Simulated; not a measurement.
InTe:

```
Te In
1.0
     0.00000    3.08000    3.08000
     3.08000    0.00000    3.08000
     3.08000    3.08000    0.00000
Te In
1 1
Cartesian
  3.0800 3.0800 3.0800
  0.0000 0.0000 0.0000
```

- Program: an electronic-structure code
- Task: relaxation of cell and atoms
- Functional: LDA
- Potentials or basis: all-electron LAPW, scalar-relativistic
- Basis error allowed: 0.001 eV/atom
- k mesh: 6 × 6 × 6
- Occupations: fermi-dirac, width 0.05 eV
- Spin: no spin polarisation

At the start: volume 29.22 Å³/atom.

Problem. How do energy, volume and symmetry change on relaxing?

Solution. Over 4 steps the energy falls by 3.9 meV/atom and the volume is 28.39 Å³/atom (-2.8 %); space group Fm-3m (No. 225, to 0.05 Å).

Step by step:
```csv
step,energy change (eV),largest force (eV/Å),volume (Å³)
1,0.0000,0.0000,58.44
2,-0.0067,0.0000,56.12
3,-0.0078,0.0000,56.77
4,-0.0078,0.0000,56.77
```

Final structure:
```yaml
crystal:
  lattice:
    - [0.00000, 3.05046, 3.05046]
    - [3.05046, 0.00000, 3.05046]
    - [3.05046, 3.05046, 0.00000]
  atoms:
    - { symbol: Te, position: [0.50000, 0.50000, 0.50000] }
    - { symbol: In, position: [0.00000, 0.00000, 0.00000] }
```

Caveat: the k mesh is thin for a metal, which can move the energy by tens of meV per atom.

The LDA cell relaxation behind this (2 atoms in its input) took 13 s (wall time) on one thread of Arm Neoverse V2, with a peak memory of 0.29 GiB. Launch command: `dft run input.yaml --threads 1 --pin off --max-ram 3072MiB --backend cpu --events-out ev --progress --plain --runs-dir out`. The host was shared, so the time is rough. The program was a development build.
